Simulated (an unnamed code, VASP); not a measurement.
Given: the input of a run of the unnamed code on W2C.

The input input.yaml:

```yaml
crystal:
  lattice:
    - [3.070045642, 0.0, 0.0]
    - [-1.535022821, 2.6587375167, 0.0]
    - [0.0, 0.0, 4.678428]
  atoms:
    - { symbol: W, position: [0.6666666667, 0.3333333333, 0.253669] }
    - { symbol: W, position: [0.3333333333, 0.6666666667, 0.746331] }
    - { symbol: C, position: [0.0, 0.0, 0.0] }
hamiltonian:
  xc: { exchange: pbe, correlation: pbe, exx: { coeff: 0.1, omega: 0.2 } }
  pseudopotentials: { kind: paw }
kpoints:
  mp_grid: { grid: [5, 5, 3] }
scf:
  occupations: { method: fermi_dirac, width: 0.05 }
output:
  forces: true
  stress: true
  eigenvalues: true
```

Potentials or basis: unnamed-code PAW.

Launch:

```sh
$ dft run input.yaml --threads 2 --pin off --max-ram 5632MiB --backend cpu --events-out ev --progress --plain --runs-dir out
```

Problem. Set up the same calculation for VASP 6.6.1. Potentials there: VASP PAW PBE potentials, release 64 (W_sv, C).

Solution. As run (the cutoff follows the program's own potentials):

The input POSCAR:

```
W2C
1.0
    3.0700456420      0.0000000000      0.0000000000
   -1.5350228210      2.6587375167      0.0000000000
    0.0000000000      0.0000000000      4.6784280000
W C
2 1
Direct
    0.6666666667      0.3333333333      0.2536690000
    0.3333333333      0.6666666667      0.7463310000
    0.0000000000      0.0000000000      0.0000000000
```

INCAR.step1

```
PREC = Accurate
ENCUT = 520
EDIFF = 1E-5
ISMEAR = -1
SIGMA = 0.05
LREAL = False
LASPH = True
NELM = 80
ALGO = Normal
ISIF = 2
LWAVE = True
LCHARG = False
NBANDS = 23
GGA = PE
```

The input INCAR.step2:

```
PREC = Accurate
ENCUT = 520
EDIFF = 1E-6
ISMEAR = -1
SIGMA = 0.05
LREAL = False
LASPH = True
NELM = 80
ALGO = Normal
ISIF = 2
LWAVE = False
LCHARG = False
GGA = PE
LHFCALC = True
HFSCREEN = 0.2
AEXX = 0.1
PRECFOCK = Fast
NBANDS = 23
ISTART = 1
```

File KPOINTS:

```
regular mesh
0
Gamma
  5 5 3
```

Potentials or basis: VASP PAW PBE potentials, release 64 (W_sv, C).

Command:

```console
$ cat potpaw_PBE.64/W_sv/POTCAR potpaw_PBE.64/C/POTCAR > POTCAR
$ cp INCAR.step1 INCAR
$ mpirun -np 1 vasp_std > vasp.out
$ cp INCAR.step2 INCAR
$ mpirun -np 1 vasp_std > vasp.out
```

Both were run:

|  | VASP | unnamed code | unnamed code less VASP |
| --- | --- | --- | --- |
| gap on the k mesh at the Fermi level (eV) | none | none | - |
| pressure (GPa) | -4.6 | -5.0 | -0.45 |
| largest component of the traceless stress (GPa) | 1.30 | 1.35 | +0.051 |
| rms of the force components (eV/Å) | 0.218 | 0.240 | +0.0226 |

Atom by atom the forces differ by 0.023 eV/Å (rms over components). A gap of «none» marks a metal or a gap that the smearing closes.

Caveats: the k mesh is coarse (spacing up to 0.47 Å⁻¹), so the values aren't converged, least of all with exact exchange; the PAW data sets were made with another functional, which shifts forces and pressure a little (VASP); the PAW data sets come from PBE, with cores solved anew for the run's functional, which leaves a small shift of forces and pressure (unnamed code); the thresholds are loose for stress (unnamed code). Spin-orbit coupling is left out, which matters for the levels of W.

Cost of the runs:

- unnamed code: 12 s of wall time on 1 NVIDIA H100 GPU, with 2 threads of an AMD EPYC 7R13 (Zen 3).

Each time is that of a single run on a host shared with other jobs, which can slow it. A time includes anything else that the run computed. The unnamed code was a development build.
